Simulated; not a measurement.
# LaNiO3 (R-3c): how the settings move a single-point run, part 2 of 2

Aim: see which settings change the result for LaNiO3 (R-3c), by how much, and at what cost.

Reference level DFT PBE, scalar-relativistic, plane waves, PAW. Earlier steps stand in the parts before.

### 7 Variant: hubbard.sites [{species: La, l: f, u_eff: 8.0}], hubbard.double_counting fll, lower_state_search left out

input.yaml reads:

```yaml
crystal:
  lattice:
    - [2.752029362322, 1.588884893171, 4.369560281294]
    - [-2.752029362322, 1.588884893171, 4.369560281294]
    - [0.0, -3.177769786292, 4.369560281312]
  atoms:
    - { symbol: La, position: [0.25, 0.25, 0.25] }
    - { symbol: La, position: [0.75, 0.75, 0.75] }
    - { symbol: Ni, position: [0.0, 0.0, 0.0], spin: 3.0 }
    - { symbol: Ni, position: [0.5, 0.5, 0.5], spin: 3.0 }
    - { symbol: O, position: [0.8070862042, 0.6929137958, 0.25] }
    - { symbol: O, position: [0.25, 0.8070862042, 0.6929137958] }
    - { symbol: O, position: [0.6929137958, 0.25, 0.8070862042] }
    - { symbol: O, position: [0.1929137958, 0.3070862042, 0.75] }
    - { symbol: O, position: [0.75, 0.1929137958, 0.3070862042] }
    - { symbol: O, position: [0.3070862042, 0.75, 0.1929137958] }
basis:
  ecutwfc: 420
  ecutrho_ratio: 4
kpoints:
  mp_grid: { grid: [6, 6, 6] }
hamiltonian:
  xc: pbe
  hubbard: { sites: [{ species: La, l: f, u_eff: 8.0 }], double_counting: fll }
scf:
  occupations: { method: gaussian, width: 0.05 }
output:
  forces: true
  stress: true
magnetization:
  spin_polarized: true
```

The run is started by

```sh
dft run input.yaml --threads 4 --pin off --max-ram 8192MiB --backend cpu --events-out ev --progress --plain --runs-dir out
```

Log, shortened:

```text
Warning: where an SCF of this run starts from atoms to list the orders of its open shells, Ni (sites 2, 3, from 0) starts with 2.00 μB on its 3d shell, in the place of the 3.00 μB that the deck gives it: its open shells can hold no more by Hund's first rule. To start from spheres of the [...]
Warning: RAYON_NUM_THREADS=4 ignored (pool sized by the plan → 4); use --threads N
La: projections on atomic orbitals take those of the free atom [Kr 4d10] 4f0 5s2 5p6 5d1 6s2, of charge +0.00 (hamiltonian.pseudopotentials.projection_atoms); the dataset's partial waves leave at most 1.9e-5 of an orbital's norm unspanned inside its sphere
Ni: projections on atomic orbitals take those of the free atom [Ne] 3s2 3p6 3d8 4s2, of charge +0.00 (hamiltonian.pseudopotentials.projection_atoms); the dataset's partial waves leave at most 1.6e-6 of an orbital's norm unspanned inside its sphere
[...]
SCF converged after 37 iterations
Magnetization: 0.8666 μB (47.4333 up, 46.5667 down)
Absolute magnetization: 0.8927 μB (∫|ρ↑−ρ↓|, with the PAW one-centre terms)
Spin contamination: 0.0166 ħ² per cell (⟨S²⟩ above its minimum at these occupations)
[...]
Free energy (F): -27589.496723 eV
[...]
E sigma→0 (E₀):  -27589.495655 eV
Entropy (-TS):   -0.002136 eV (-0.214 meV/atom)
Fermi energy:    13.048000 eV
[...]
--- Forces (eV/Å), atoms counted from 1 ---
  atom   1  La     0.00000000     0.00000000     0.00000000
  atom   2  La    -0.00000000    -0.00000000     0.00000000
  atom   3  Ni     0.00000000     0.00000000     0.00000000
  atom   4  Ni     0.00000000     0.00000000     0.00000000
  atom   5  O     -0.11050612    -0.00000000     0.00000000
  atom   6  O      0.05525306    -0.09570110     0.00000000
  atom   7  O      0.05525306     0.09570110    -0.00000000
  atom   8  O      0.11050612     0.00000000    -0.00000000
[...]
--- Stress (GPa, compression-positive) ---
        3.092148       0.000000      -0.000000
        0.000000       3.092148      -0.000000
       -0.000000      -0.000000       2.335336
  P = ⅓ Tr σ = 2.8399 GPa (28.399 kbar)
Occupation matrices written to <dir>
```

Wall time 29 s (4 threads of Arm Neoverse V2, shared host); peak memory 0.91 GiB.

Changing the Hubbard U and search for lower states moves the energy by +139.4 meV/atom, and the pressure goes from 0.0 to 2.8 GPa and the largest force goes from 0.00 to 0.11 eV/Å. The U term adds an energy of its own, so the shift says nothing about which run is better.

### 8 Variant: ecutwfc 29.4 Ry, lower_state_search left out

input.yaml reads:

```yaml
crystal:
  lattice:
    - [2.752029362322, 1.588884893171, 4.369560281294]
    - [-2.752029362322, 1.588884893171, 4.369560281294]
    - [0.0, -3.177769786292, 4.369560281312]
  atoms:
    - { symbol: La, position: [0.25, 0.25, 0.25] }
    - { symbol: La, position: [0.75, 0.75, 0.75] }
    - { symbol: Ni, position: [0.0, 0.0, 0.0], spin: 3.0 }
    - { symbol: Ni, position: [0.5, 0.5, 0.5], spin: 3.0 }
    - { symbol: O, position: [0.8070862042, 0.6929137958, 0.25] }
    - { symbol: O, position: [0.25, 0.8070862042, 0.6929137958] }
    - { symbol: O, position: [0.6929137958, 0.25, 0.8070862042] }
    - { symbol: O, position: [0.1929137958, 0.3070862042, 0.75] }
    - { symbol: O, position: [0.75, 0.1929137958, 0.3070862042] }
    - { symbol: O, position: [0.3070862042, 0.75, 0.1929137958] }
basis:
  ecutwfc: "29.4 Ry"
  ecutrho_ratio: 4
kpoints:
  mp_grid: { grid: [6, 6, 6] }
hamiltonian:
  xc: pbe
scf:
  occupations: { method: gaussian, width: 0.05 }
output:
  forces: true
  stress: true
  write_density: true
  write_potential: true
  elf: true
  volumetric_format: npy
magnetization:
  spin_polarized: true
```

The run is started by

```sh
dft run input.yaml --threads 4 --pin off --max-ram 8192MiB --backend cpu --events-out ev --progress --plain --runs-dir out
```

Log, shortened:

```text
Warning: basis.ecutwfc = 400.00737781602356 eV is below the records' recommended 420 eV, and the density's cutoff is lower with it unless basis.ecutrho_ratio is high enough to keep the records' density cutoff: compare with a run at a higher cutoff
Warning: basis.ecutrho_ratio = 4 (ecutrho = 1600.0295112640943 eV) is below the records' recommended 1680 eV
Warning: where an SCF of this run starts from atoms to list the orders of its open shells, Ni (sites 2, 3, from 0) starts with 2.00 μB on its 3d shell, in the place of the 3.00 μB that the deck gives it: its open shells can hold no more by Hund's first rule. To start from spheres of the [...]
Warning: RAYON_NUM_THREADS=4 ignored (pool sized by the plan → 4); use --threads N
[...]
[... 5 set-up lines as earlier in the session ...]
[...]
Crystal: 10 atoms, lattice volume = 114.640 Å³
[...]
SCF iter  13: F=-27590.838555 eV  HF=-27590.838555 eV  |F-HF|=5.09e-11  |Δ(HF+E_count)|=   1.41e-9  Δρ=2.14e-7 (↑1.61e-7 ↓2.14e-7)  dr2=1.09e-10  dr2_m=7.04e-12  M=0.877 μB ∫|m|=0.904 μB  ethr=2.54e-12  ⟨swp⟩=15.1  Hψ=26559  notcnv=0
[...]
SCF converged after 13 iterations
Magnetization: 0.8766 μB (47.4383 up, 46.5617 down)
Absolute magnetization: 0.9036 μB (∫|ρ↑−ρ↓|, with the PAW one-centre terms)
Spin contamination: 0.0170 ħ² per cell (⟨S²⟩ above its minimum at these occupations)
[...]
Free energy (F): -27590.838555 eV
[...]
E sigma→0 (E₀):  -27590.837394 eV
Entropy (-TS):   -0.002322 eV (-0.232 meV/atom)
Fermi energy:    12.899916 eV
[...]
--- Forces (eV/Å), atoms counted from 1 ---
  atom   1  La     0.00000000     0.00000000     0.00000000
  atom   2  La    -0.00000000    -0.00000000     0.00000000
  atom   3  Ni     0.00000000     0.00000000    -0.00000000
  atom   4  Ni     0.00000000     0.00000000    -0.00000000
  atom   5  O      0.00117651    -0.00000000     0.00000000
  atom   6  O     -0.00058826     0.00101889    -0.00000000
  atom   7  O     -0.00058826    -0.00101889     0.00000000
  atom   8  O     -0.00117651     0.00000000    -0.00000000
[...]
--- Stress (GPa, compression-positive) ---
        0.015215       0.000000      -0.000000
        0.000000       0.015215      -0.000000
       -0.000000      -0.000000       0.007511
  P = ⅓ Tr σ = 0.0126 GPa (0.126 kbar)
--- Band table (eV; the first three rows and the last of 64) ---
[...]
```

It took 15 s on 4 threads of Arm Neoverse V2, shared host; peak memory 0.71 GiB.

Changing the cutoff and search for lower states moves the energy by +5.2 meV/atom. The log warns that the cutoff is under what these potentials recommend, so the shift holds truncation error.

### 9 Side by side

This closing draws on all 2 parts.

```
                                                                                                                                run     ending                                          energy change  pressure (GPa)  gap (eV)  abs. moment (μB)  force (eV/Å)  cycles    time
                                                                                                                          reference  converged                                                      0             0.0      0.00              0.90          0.00       -    40 s
1: occupations.method tetrahedron, scf.algorithm direct_min, preconditioner kerker_dos, width left out, lower_state_search left out    refused                                                      -               -         -                 -             -       -  0.02 s
                                                                                    2: dispersion d3bj, lower_state_search left out  converged       -259.4 meV/atom (offset of the dispersion model)            -3.6      0.00              0.90          0.00      13    12 s
                                                                                          3: xc_grid 1, lower_state_search left out  converged                                           0.0 meV/atom             0.0      0.00              0.90          0.00      13    15 s
                       4: hubbard.sites [{species: La, l: f, u_eff: 8.0}], hubbard.double_counting fll, lower_state_search left out  converged  +139.4 meV/atom (U changed: no physical gain or loss)             2.8      0.00              0.89          0.11      37    29 s
                                                                                    5: ecutwfc 29.4 Ry, lower_state_search left out  converged                                          +5.2 meV/atom             0.0      0.00              0.90          0.00      13    15 s
```

Times don't compare one to one where runs were asked for different outputs or read a saved state (see the inputs); cycles may leave out searches for a lower state.

Residual by cycle in the longest SCF loop of each run; runs are numbered as in the table. The quantity is the density residual dr2, in eV.

```
cycle  reference   run 2   run 3    run 4   run 5
    1     2.6e-9    7.19    7.19     24.8     7.2
    4          -  0.0464  0.0464    0.133   0.048
    8          -  6.8e-5  6.8e-5   2.7e-4  6.4e-5
   11          -  1.8e-8  1.7e-8   9.4e-4  1.7e-8
   14          -       -       -   2.4e-4       -
   17          -       -       -   2.7e-4       -
   21          -       -       -   0.0716       -
   24          -       -       -  0.00139       -
   27          -       -       -   0.0059       -
   30          -       -       -   7.8e-4       -
   34          -       -       -   2.1e-6       -
   37          -       -       -   4.8e-9       -
```

Of the converged runs whose energies compare with the reference's, «ecutwfc 29.4 Ry, lower_state_search left out» moves the energy most (+5.2 meV/atom). Run 5 ran under the cutoff that the potentials recommend, as the log warns, so basis error is mixed into its values. A changed U is a change of model: its shifts are not errors of convergence. 1 of the 5 altered inputs did not end normally.
